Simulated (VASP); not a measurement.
Crystal: BaSn5.

```
Ba Sn
1.0
     5.38735    0.00000    0.00000
    -2.69367    4.66558    0.00000
     0.00000    0.00000    7.31306
Ba Sn
1 5
Direct
  0.00000 0.00000 0.50000
  0.66667 0.33333 0.79599
  0.00000 0.00000 0.00000
  0.66667 0.33333 0.20401
  0.33333 0.66667 0.20401
  0.33333 0.66667 0.79599
```

The cell is a database's computed one.

```yaml
Program: VASP 6.6.1
Task: relaxation of cell and atoms
Functional: PBEsol
Potentials_or_basis: VASP PAW PBE potentials, release 64 (Ba_sv, Sn_d)
Cutoff: 600 eV
k_mesh: 9 × 9 × 5
Occupations: gaussian, width 0.03 eV
Spin: no spin polarisation
```

At the start: pressure -1.8 GPa; volume 30.64 Å³/atom.

Q: Where does the relaxation end?

A: Over 10 steps the energy falls by 9.8 meV/atom and the volume is 29.14 Å³/atom (-4.9 %); space group P6/mmm (No. 191, to 0.05 Å).

Step by step:
```csv
step,energy change (eV),largest force (eV/Å),pressure (GPa),volume (Å³)
1,0.0000,0.0521,-1.76,183.81
2,-0.0421,0.1979,0.44,175.03
3,-0.0444,0.1472,0.01,176.54
4,-0.0487,0.1221,0.01,176.20
5,-0.0570,0.0472,0.05,175.18
6,-0.0511,0.1062,0.17,173.12
7,-0.0586,0.0047,0.09,174.57
8,-0.0586,0.0037,0.09,174.48
9,-0.0585,0.0063,-0.14,175.30
10,-0.0587,0.0040,0.00,174.82
```

Final structure:
```
Ba Sn
1.0
     5.34766    0.00000    0.00000
    -2.67383    4.63121    0.00000
     0.00000    0.00000    7.05881
Ba Sn
1 5
Direct
  0.00000 0.00000 0.50000
  0.66667 0.33333 0.79064
  0.00000 0.00000 0.00000
  0.66667 0.33333 0.20936
  0.33333 0.66667 0.20936
  0.33333 0.66667 0.79064
```

Caveat: the PAW data sets were made with another functional, which shifts forces and pressure a little.

Timing: the PBEsol cell relaxation behind this (6 atoms in its input) needed 16 min of wall time on 4 MPI ranks of Intel Xeon Platinum 8488C (Sapphire Rapids). Command: `mpirun -np 4 vasp_std > vasp.out`. The host was shared with other jobs, which can slow a run.
